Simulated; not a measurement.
**Charge transition levels of the Ca on the Ga site in GaN, term by term**

The calculation used DFT PBE, scalar-relativistic, plane waves, PAW. Run with 420 eV cutoff, 2×2×2 k-mesh, Gaussian smearing of 0.01 eV, collinear spin in charge 0 alone.

Host crystal, relaxed:

```yaml
crystal:
  lattice:
    - [3.21837, 0.00000, 0.00000]
    - [-1.60919, 2.78719, 0.00000]
    - [0.00000, 0.00000, 5.24317]
  atoms:
    - { symbol: Ga, position: [0.66667, 0.33333, 0.49913] }
    - { symbol: Ga, position: [0.33333, 0.66667, 0.99913] }
    - { symbol: N, position: [0.66667, 0.33333, 0.87587] }
    - { symbol: N, position: [0.33333, 0.66667, 0.37587] }
```

The Ca on the Ga site was set at (0.667, 0.333, 0.499) of the host cell, in a supercell of 72 sites (847 Å³), relaxed at fixed cell in each charge q, from a start with the atoms near it displaced at random. The host's Kohn–Sham gap is 1.71 eV and its static dielectric constant 10.9 (mean). For each charge: the supercell's free energy over the neutral one with q electrons exchanged at the valence band top, F(q) − F(0) + qE_v; the image-charge term; and the term that aligns the potential far from the defect with the host's.

```csv
q,F(q) − F(0) + qE_v (eV),image charge (eV),alignment (eV)
0,0.000,0.000,0.000
-1,0.187,0.199,-0.062
```

Question: Add the terms and find the levels between neighbouring charges, ε(q/q′) = [A(q′) − A(q)]/(q − q′), with and without the two corrections.

Answer: A(q): 0.000 eV for 0, 0.324 eV for -1.
```csv
level,corrected (eV over E_v),uncorrected (eV)
(0/-1),0.32,0.19
```

As a check, a point charge in a simple cubic cell of this volume has q²αe²/(2εL) = 0.198 q² eV (e² = 14.40 eV Å, α = 2.837, L = 9.46 Å); the shape of the real cell and the anisotropy of ε can change it somewhat. The term grows as q², so it pushes donor levels down and acceptor levels up. The program doubts the alignment for q = -1, so levels beside it are uncertain by about that term.

Question: Which of these charges is lowest with the Fermi level at the valence band top, at mid-gap and at the conduction band bottom?

Answer: The line A(q) + qE_F that lies lowest gives the charge: 0 at E_F = 0.00 eV, -1 at E_F = 0.86 eV, -1 at E_F = 1.71 eV. In charge 0 the cell has partly filled levels, from a carrier spread over the host's bands, a defect level that the small cell broadens into a band, or a degenerate defect level, so the levels beside it are doubtful. Charges beyond those computed could lie lower near the band edges.

Question: The neutral defect forms at 1.76 eV with atoms taken from and returned to the elements. What are the formation energies at those three Fermi levels, and what share of sites would hold the defect at 1200 K with E_F at mid-gap, if the host still stood at that temperature?

Answer: E_f = E_f(0) + A(q) + qE_F = 1.76, 1.23, 0.37 eV. In the dilute limit the share is exp(−E_f/k_BT) = exp(−1.227/0.1034) = 7.0×10⁻⁶, leaving out degeneracy and vibrational entropy. Both elements stand at their elemental potentials, a limit that the host or competing compounds often put out of reach. The small cell and the narrow Kohn–Sham gap leave errors of tenths of an eV or more, which change the share by orders of magnitude.

Cost: 3 runs of about 2.4 core-hours in all, on Intel Xeon Processor @ 2.50GHz (Skylake/Cascade Lake) (shared hosts).